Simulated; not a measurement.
**Bands of Ti2O**

```xyz
3
Lattice="2.9194 0.0000 0.0000 -1.4597 2.5283 0.0000 0.0000 0.0000 4.7130" Properties=species:S:1:pos:R:3 pbc="T T T"
Ti    1.4597    0.8428    1.3137
Ti    0.0000    1.6855    3.3993
O     0.0000    0.0000    0.0000
```

Atom numbers follow the list: Ti1, Ti2, O3.

The conventional cell has a = 2.919 Å, b = 2.919 Å, c = 4.713 Å, α = 90.00°, β = 90.00°, γ = 120.00°. Ti (atom 1) is surrounded by 3 O at 2.14 Å. O (atom 3) has 6 Ti at 2.14 Å as nearest neighbours.

The geometry is COD entry 1532773, unchecked; take it as a test cell.

Computed with an electronic-structure code, DFT, PBE, all-electron LAPW, scalar-relativistic.

Settings: a Γ-centred 13×13×7 k mesh, Fermi–Dirac smearing of 0.05 eV, basis error target 1 meV/atom, no spin polarisation.

Points in fractions of the reciprocal vectors of this cell: Γ (0, 0, 0), M (0.5, 0, 0), K (0.333, 0.333, 0), A (0, 0, 0.5), L (0.5, 0, 0.5), H (0.333, 0.333, 0.5). The path joins them by straight lines in the order Γ–M–K–Γ–A–L–H–A–L; legs that retrace an earlier one aren't tabulated. Energies are in eV from the Fermi level.

(1) List the levels at K between -5 and 0.5 eV.

(2) List the levels at M between -5 and 0.5 eV.

(3) List the levels at H between -5 and 0.5 eV.

(4) What is the band gap?

Answers

(1) -2.04, -1.29 (×2).

(2) -2.87, -1.44, -0.52.

(3) -1.69, -0.90 (×2).

(4) none: bands cross the Fermi level, a metal.

Timing: the run behind this (3 atoms in its input) took 51 s of wall time on one thread (processor not recorded). Command: `dft run input.yaml --threads 1 --pin off --max-ram 3072MiB --backend cpu --events-out ev --progress --plain --runs-dir out`. The program was a development build.
